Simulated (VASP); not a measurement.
# TiSe2 in VASP: a series of runs

One slab, TiSe2, is run at these levels: LDA; tasks: single point.

The COD entry that gives the cell may itself be a prediction, so a difference from it is no test against experiment.

Program: VASP 6.6.1. These are calculated values, not measurements. Logs are shortened: lines on timing, memory, paths and dates and some standing lists are left out, and cuts for length are marked.

### Step 1. The structure

The cell holds a slab with vacuum, 3 atoms: a = 3.536 Å, b = 3.536 Å, c = 15.064 Å, α = 90.00°, β = 90.00°, γ = 120.00°.

### Step 2. Single point, LDA

The input, INCAR:

```
SYSTEM = TiSe2
  PREC = Accurate
  ENCUT = 350
  EDIFF = 1E-7
  ISMEAR = 0
  SIGMA = 0.05
  LREAL = .FALSE.
  LASPH = .TRUE.
  NELM = 120
  ALGO = Normal
  ISIF = 2
  LWAVE = .FALSE.
  LCHARG = .FALSE.
  LDIPOL = .TRUE.
  IDIPOL = 3
  DIPOL = 0.5 0.5 0.500
  NBANDS = 23
  LVHAR = .TRUE.
  LVACPOTAV = .TRUE.
```

The input, KPOINTS:

```
Automatic mesh
0
G
  3 3 1
  0 0 0
```

The input, POSCAR:

```
TiSe2
1.0
    3.5360000000      0.0000000000      0.0000000000
   -1.7680000000      3.0622658300      0.0000000000
    0.0000000000      0.0000000000     15.0644416000
Se Ti
2 1
Direct
    0.6666666667      0.3333333333      0.3982889084
    0.3333333333      0.6666666667      0.6017110916
    0.0000000000      0.0000000000      0.5000000000
```

Potentials or basis: VASP PAW LDA potentials, release 64 (Se, Ti_sv).

Command:

```sh
> cat potpaw_LDA.64/Se/POTCAR potpaw_LDA.64/Ti_sv/POTCAR > POTCAR
> mpirun -np 1 vasp_std > vasp.out
```

OUTCAR:

```text
SYSTEM = TiSe2
   PREC = Accurate
   ENCUT = 350
   EDIFF = 1E-7
   ISMEAR = 0
   LREAL = .FALSE.
   LASPH = .TRUE.
   NELM = 120
   ISIF = 2

 Found      3 irreducible k-points:

 Following reciprocal coordinates:
            Coordinates               Weight
  0.000000  0.000000  0.000000      1.000000
  0.333333  0.000000  0.000000      6.000000
  0.333333  0.333333  0.000000      2.000000
   k-points           NKPTS =      3   k-points in BZ     NKDIM =      3   number of bands    NBANDS=     23
   number of dos      NEDOS =    301   number of ions     NIONS =      3
   total plane-waves  NPLWV =  55296
   dimension x,y,z NGX =    24 NGY =   24 NGZ =   96
   dimension x,y,z NGXF=    48 NGYF=   48 NGZF=  192
   ions per type =               2   1
   NGX,Y,Z   is equivalent  to a cutoff of  11.28, 11.28, 10.59 a.u.
   NGXF,Y,Z  is equivalent  to a cutoff of  22.57, 22.57, 21.19 a.u.
 SYSTEM =  TiSe2
   PREC   = accura    normal or accurate (medium, high low for compatibility)
   ISTART =      0    job   : 0-new  1-cont  2-samecut
   ICHARG =      2    charge: 1-file 2-atom 10-const
   ISPIN  =      1    spin polarized calculation?
   LNONCOLLINEAR =      F non collinear calculations
   LSORBIT =      F    spin-orbit coupling
   LASPH  =      T    aspherical Exc in radial PAW
   ENCUT  =  350.0 eV  25.72 Ry    5.07 a.u.   5.39  5.39 22.98*2*pi/ulx,y,z
   NELM   =    120;   NELMIN=  2; NELMDL= -5     # of ELM steps
   EDIFF  = 0.1E-06   stopping-criterion for ELM
   LREAL  =      F    real-space projection
   EDIFFG = 0.1E-05   stopping-criterion for IOM
   NSW    =      0    number of steps for IOM
   IBRION =     -1    ionic relax: 0-MD 1-quasi-New 2-CG
   NFREE  =      0    steps in history (QN), initial steepest desc. (CG)
   ISIF   =      2    stress and relaxation
   ISYM   =      2    0-nonsym 1-usesym 2-fastsym
   POTIM  = 0.5000    time-step for ionic-motion
   TEBEG  =    0.0;   TEEND  =   0.0 temperature during run
   PSTRESS=    0.0 pullay stress
   NELECT =      24.0000    total number of electrons
   NUPDOWN=      -1.0000    fix difference up-down
   EMIN   =  10.00;   EMAX   =-10.00  energy-range for DOS
   EFERMI =   0.00;   METHOD = LEGACY
   ISMEAR =     0;   SIGMA  =   0.05  broadening in eV -4-tet -1-fermi 0-gaus
   EFERMI_NEDOS =   21; number of points for ismear=-14 and -15
   IALGO  =     38    algorithm
   IMIX   =      4    mixing-type and parameters
     AMIX     =   0.40;   BMIX     =  1.00
     AMIX_MAG =   1.60;   BMIX_MAG =  1.00
  volume/ion in A,a.u.               =      54.37       366.93
  Fermi-wavevector in a.u.,A,eV,Ry     =   0.864256  1.633207 10.162720  0.746939
  Thomas-Fermi vector in A             =   1.982326
   LORBIT       =      0    0 simple, 1 ext, 2 COOP (PROOUT), +10 PAW based schemes
   GGA     = CA    functional components
   LHFCALC =     F    Hartree Fock is set to
   AEXX    =    0.0000 exact exchange contribution
   IVDW    =     0    specifies the selected vdW correction
   LEPSILON=     F    determine dielectric tensor
   LRPA    =     F    only Hartree local field effects (RPA)
 non-spin polarized calculation
 Gauss-broadening in eV      SIGMA  =   0.05
  energy-cutoff  :      350.00
  volume of cell :      163.12
 maximum number of plane-waves:      2457
 NGX is ok and might be reduce to    24
   NGX = 11   NGY = 11   NGZ = 45

 number of electron      24.0000017 magnetization

 dipolmoment           0.000000      0.000000      0.000000 electrons x Angstroem

 Free energy of the ion-electron system (eV)
  ---------------------------------------------------
  ext. energy  EPLUGINS =         0.00000000
  ---------------------------------------------------
  free energy    TOTEN  =       -19.79375141 eV

  energy without entropy =      -19.77661115  energy(sigma->0) =      -19.78518128

 E-fermi :  -1.3215     XC(G=0):  -4.7968

 val. band max:       -2.5601985017   @ k =   0.3333   0.0000   0.0000
 cond. band min:      -1.3062221090   @ k =   0.3333   0.0000   0.0000
 fundamental gap:      1.2539763927
 Fermi energy:        -1.3214506187

 k-point     1 :       0.0000    0.0000    0.0000
  band No.  band energies     occupation
      1     -58.1728      2.00000
      2     -34.8483      2.00000
      3     -34.7867      2.00000
      4     -34.7867      2.00000
      5     -15.1777      2.00000
      6     -14.2408      2.00000
      7      -5.9610      2.00000
      8      -3.6809      2.00000
      9      -3.6809      2.00000
     10      -2.8840      2.00000
     11      -1.0660      0.00000
     12      -1.0660      0.00000
     13      -0.9524      0.00000
     14      -0.9524      0.00000
     15      -0.5955      0.00000
     16       2.1285      0.00000
     17       2.1285      0.00000
     18       3.1783      0.00000
     19       4.0103      0.00000
     20       4.4336      0.00000
     21       4.6874      0.00000
     22       6.5683      0.00000
     23       7.4876      0.00000

 k-point     2 :       0.3333    0.0000    0.0000
  band No.  band energies     occupation
      1     -58.1664      2.00000
      2     -34.8574      2.00000
      3     -34.8327      2.00000
      4     -34.8026      2.00000
      5     -14.2385      2.00000
      6     -13.8486      2.00000
      7      -5.6999      2.00000
      8      -5.2324      2.00000
      9      -4.5614      2.00000
     10      -3.6705      2.00000
     11      -2.8864      2.00000
     12      -2.5602      2.00000
     13      -1.3062      0.66667
     14       0.0287      0.00000
     15       0.2336      0.00000
     16       1.6148      0.00000
     17       1.9281      0.00000
     18       4.3500      0.00000
     19       5.1846      0.00000
     20       5.4651      0.00000
     21       5.8045      0.00000
     22       6.8019      0.00000
     23       7.3841      0.00000

 k-point     3 :       0.3333    0.3333    0.0000
  band No.  band energies     occupation
      1     -58.1632      2.00000
      2     -34.8513      2.00000
      3     -34.8513      2.00000
      4     -34.8252      2.00000
      5     -13.6324      2.00000
      6     -13.6324      2.00000
      7      -5.4681      2.00000
      8      -5.4626      2.00000
      9      -5.4626      2.00000
     10      -4.1814      2.00000
     11      -3.6954      2.00000
     12      -3.6954      2.00000
     13      -0.3200      0.00000
     14       0.0522      0.00000
     15       0.0522      0.00000
     16       1.5528      0.00000
     17       1.5528      0.00000
     18       5.3458      0.00000
     19       6.0578      0.00000
     20       6.0578      0.00000
     21       7.1466      0.00000
     22       8.2065      0.00000
     23       8.2065      0.00000

------------------------ aborting loop because EDIFF is reached ----------------------------------------

  FORCE on cell =-STRESS in cart. coord.  units (eV):
  Direction    XX          YY          ZZ          XY          YZ          ZX
  --------------------------------------------------------------------------------------
  -------------------------------------------------------------------------------------
  Total       -2.2629190     -2.2629190     -0.6292654      0.0000000      0.0000000      0.0000000
  in kB      -22.2265167    -22.2265167     -6.1806802      0.0000000      0.0000000      0.0000000
  external PRESSURE =     -16.8779045 kB  Pullay stress =       0.0000000 kB

 VOLUME and BASIS-vectors are now :
 -----------------------------------------------------------------------------
  energy-cutoff  :      350.00
  volume of cell :      163.12
      direct lattice vectors                 reciprocal lattice vectors
     3.536000000  0.000000000  0.000000000     0.282805430  0.163277791  0.000000000
    -1.768000000  3.062265830  0.000000000     0.000000000  0.326555582  0.000000000
     0.000000000  0.000000000 15.064441600     0.000000000  0.000000000  0.066381485

 POSITION                                       TOTAL-FORCE (eV/Angst)
 -----------------------------------------------------------------------------------
      1.76800      1.02076      6.00000         0.000000      0.000000      0.170785
     -0.00000      2.04151      9.06444        -0.000000     -0.000000     -0.170785
      0.00000      0.00000      7.53222         0.000000      0.000000      0.000000
 -----------------------------------------------------------------------------------
    total drift:                               -0.000000      0.000000     -0.000000

  FREE ENERGIE OF THE ION-ELECTRON SYSTEM (eV)
  ---------------------------------------------------
  free  energy   TOTEN  =       -19.7937514125 eV

  energy  without entropy=      -19.7766111548  energy(sigma->0) =      -19.78518128

 vacuum level on the upper side and lower side of the slab         4.118         4.118
```

Wall time 11 s (1 thread of AMD EPYC 7R13 (Zen 3), shared host); peak memory 0.14 GiB.

These settings aren't checked as converged: the numbers below hold their error.

What came out:

| Quantity | Value |
| --- | --- |
| Free energy | -19.7938 eV |
| Largest force | 0.171 eV/Å |
| Band gap on the k mesh | none (metal or under the smearing width) |
| Work function of the upper face | 5.44 eV |
| Work function of the lower face | 5.44 eV |

Caveat: the k mesh is coarse (spacing up to 0.68 Å⁻¹), so the values aren't converged.

### Step 3. Single point, LDA

INCAR, as its differences from that of step 2:

```diff
@@ -2,3 +2,3 @@
   PREC = Accurate
-  ENCUT = 350
+  ENCUT = 500
   EDIFF = 1E-7
```

KPOINTS is that of step 2.

POSCAR is that of step 2.

Potentials or basis: VASP PAW LDA potentials, release 64 (Se, Ti_sv).

Command:

```sh
> cat potpaw_LDA.64/Se/POTCAR potpaw_LDA.64/Ti_sv/POTCAR > POTCAR
> mpirun -np 1 vasp_std > vasp.out
```

Run time: 17 s. Hardware: 1 thread of AMD EPYC 7R13 (Zen 3), shared host; peak memory 0.18 GiB.

The run converged, but some of its settings lie outside the range that counts as converged, so its numbers aren't taken as properties of the slab.

Results:

```yaml
Free_energy: -19.7983 eV
Largest_force: 0.184 eV/Å
Band_gap_on_the_k_mesh: none (metal or under the smearing width)
Work_function_of_the_upper_face: 5.44 eV
Work_function_of_the_lower_face: 5.44 eV
```

Caveat: the k mesh is coarse (spacing up to 0.68 Å⁻¹), so the values aren't converged.
